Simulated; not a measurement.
The system is TlCu2S2 (Thalcusite).

```xyz
5
Lattice="-1.8885 1.8885 6.6895 1.8885 -1.8885 6.6895 1.8885 1.8885 -6.6895" Properties=species:S:1:pos:R:3 pbc="T T T"
Tl    0.0000    0.0000    0.0000
Cu    1.8885    0.0000    3.3448
Cu    0.0000    1.8885    3.3448
S     0.0000    0.0000    8.5626
S     0.0000    0.0000    4.8165
```

Base run:

```yaml
Program: an electronic-structure code
Functional: r2SCAN
Potentials_or_basis: built-in PAW
Cutoff: "500 eV (not typed: the program's choice for these potentials)"
k_mesh: 7 × 7 × 7
Occupations: fermi-dirac, width 0.05 eV
Spin: no spin polarisation
```

Its results: band gap on the k mesh none (metal or under the smearing width); pressure -2.2 GPa; largest force 0.974 eV/Å.

Task: The run is repeated on the same cell with these changes: functional from r2SCAN to BLYP; cutoff from 500 eV (not typed: the program's choice for these potentials) to 420 eV (not typed: the program's choice for these potentials). What comes out?

Result: Band gap on the k mesh none (metal or under the smearing width); pressure 4.8 GPa; largest force 0.501 eV/Å.

Caveats: spin-orbit coupling is left out, which moves the levels of the heavy elements; the run has no spin polarisation; the PAW data sets come from PBE, with cores solved anew for the run's functional, which leaves a small shift of forces and pressure.

Wall time of the runs with 5 atoms in the input: BLYP band structure, 20 s; r2SCAN band structure, 31 s. They ran on 2 threads of Arm Neoverse V1. Launch command: `dft run input.yaml --threads 2 --pin off --max-ram 5632MiB --backend cpu --events-out ev --progress --plain --runs-dir out`. The times give a sense of scale, and aren't a controlled comparison. The hosts were shared, so the times are rough. The program was a development build.
